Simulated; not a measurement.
**How settings move the results for N**

```
N
1.0
     2.51947    0.00000    0.00000
    -1.25974    2.18193    0.00000
     0.00000    0.00000    2.44600
N
2
Direct
  0.66667 0.33333 0.25000
  0.33333 0.66667 0.75000
```

Atom numbers follow the list: N1, N2.

The cell is the one relaxed in the Materials Project (mp-1061298), not relaxed further here; entries there can be hypothetical.

Computed with DFT, r2SCAN, all-electron LAPW, scalar-relativistic.

Numerical set-up: a Γ-centred 16×16×15 k mesh, Fermi–Dirac smearing of 0.05 eV, basis error target 1 meV/atom, no spin polarisation. One setting is then changed at a time.

```json
{"k mesh": "16×16×15 (base)", "free energy less the base's (meV/atom)": "0.0", "P (GPa)": "6.47", "cutoff chosen (eV)": "346"}
{"k mesh": "5×5×4", "free energy less the base's (meV/atom)": "-53.3", "P (GPa)": "2.20", "cutoff chosen (eV)": "346"}
{"k mesh": "8×8×8", "free energy less the base's (meV/atom)": "?", "P (GPa)": "5.44", "cutoff chosen (eV)": "346"}
{"k mesh": "12×12×11", "free energy less the base's (meV/atom)": "4.8", "P (GPa)": "?", "cutoff chosen (eV)": "346"}
{"k mesh": "22×22×21", "free energy less the base's (meV/atom)": "0.3", "P (GPa)": "6.43", "cutoff chosen (eV)": "346"}
```

Problem. What belongs in the row "8×8×8", column "free energy less the base's (meV/atom)"?

Solution. -4.4.

Problem. Give the missing entry: row "12×12×11", column "P (GPa)".

Solution. 6.64.

Timing: 5 timed runs behind this (inputs of 2 atoms) took 1.9 to 36 s of wall time each (median 7.8 s), on one thread (processor not recorded). The program was a development build.
